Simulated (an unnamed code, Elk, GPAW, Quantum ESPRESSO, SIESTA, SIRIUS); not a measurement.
MoS2: 6 runs at one level of theory

```
CELL_PARAMETERS angstrom
3.18454 0.00000 0.00000
-1.59227 2.75789 0.00000
0.00000 0.00000 21.67053
ATOMIC_POSITIONS crystal
Mo 0.33333 0.66667 0.85116
Mo 0.66667 0.33333 0.14884
S 0.66667 0.33333 0.77963
S 0.33333 0.66667 0.07725
S 0.66667 0.33333 0.92275
S 0.33333 0.66667 0.22037
```

Measurements of this composition are mostly on another form, of space group No. 194.

The cell holds a layer with vacuum beside it, so values per volume hang on the cell's height.

Alike in all runs: task single point; functional PBEsol; k mesh 10 × 10 × 2; occupations fermi-dirac, width 0.05 eV; no spin polarisation; no spin-orbit coupling.

```tsv
program and potentials	plane-wave cutoff (eV)	notes	largest force (eV/Å)
SIRIUS, all-electron FP-LAPW, apw+lo standard	-	-	0.134
SIESTA, files PseudoDojo sr-pbesol-0.4.1-standard, DZP (energy shift 0.003 Ry; two zetas on semicore shells)	-	atomic basis	0.303
unnamed code, all-electron LAPW, scalar-relativistic	-	-	0.133
Quantum ESPRESSO, GBRV 1.5 PBEsol	612	-	0.150
Elk, all-electron APW+lo, large basis	-	-	?
GPAW, PAW data sets generated for this functional	600	-	0.134
```

Q: Estimate from the other rows what the run with Elk, all-electron APW+lo, large basis gave.

A: Largest force 0.123 eV/Å. The other rows, which needn't bracket it: largest force 0.133 to 0.303.

Timing: PBEsol single point in the unnamed code, 23 s on 4 threads. Each time covers all that its run computed. The hosts were shared with other jobs. The unnamed code was a development build. The version of Quantum ESPRESSO was 7.5.
